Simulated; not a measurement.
**MgIn2O4: Quadrupolar parameters**

The cell is a Materials Project structure (computed, not necessarily an observed phase), whose atoms a relaxation with PBE at fixed cell left in place.

Space group Fd-3m:1 (No. 227); a = 9.0597 Å.

| site | Wyckoff | site symmetry | x | y | z |
| --- | --- | --- | --- | --- | --- |
| Mg | 8b | -43m | 0.2500 | 0.2500 | 0.7500 |
| In | 16c | .-3m | 0.6250 | 0.3750 | 0.8750 |
| O | 32e | .3m | 0.8691 | 0.8691 | 0.3691 |

One atom of each set is listed; the run and its k-mesh use a cell of 14 atoms with edges of 6.41, 6.41, 6.41 Å.

Level of theory: DFT, PBE, plane waves and PAW, scalar-relativistic, 420 eV cutoff, Γ-centred 4×4×4 k-points, Fermi–Dirac smearing 0.02 eV.

Conventions: |V_zz| ≥ |V_yy| ≥ |V_xx|, η = (V_xx − V_yy)/V_zz, C_Q = eQV_zz/h.

25Mg: I = 5/2, Q = 199.4 mb; 115In: I = 9/2, Q = 772.0 mb; O-17: I = 5/2, Q = -25.58 mb. Quadrupole moments are those of Pyykkö's year-2017 table.

| site | atoms | first shell | V_xx, V_yy, V_zz (10²¹ V/m²) | η | C_Q (MHz) |
| --- | --- | --- | --- | --- | --- |
| Mg | 2 | 4 O at 2.05 Å | 0.00, 0.00, 0.00 | – | 0 |
| In | 4 | 6 O at 2.21 Å | 0.77, 0.77, -1.54 | 0.00 | -28.8 |
| O | 8 | 1 Mg at 2.05 Å, 3 In at 2.21 Å | -0.35, -0.35, 0.70 | 0.00 | -0.431 |

An axis of threefold or higher order runs through In and O, so V_zz lies along it and η is zero. Mg sits on a cubic site, where every gradient vanishes.

Without spin–orbit coupling (the program notes it for In) the gradients can shift by some per cent, and by up to a factor of two, as the program warns.

The relaxation (2 steps) took 24 s of wall time (24 s of CPU time) and 0.52 GiB at its peak, on 1 thread of Arm Neoverse N1 (aarch64; 8 cores open to the job, memory cap 2.5 GiB, no GPU), a shared host with a load of 0.4 a core.
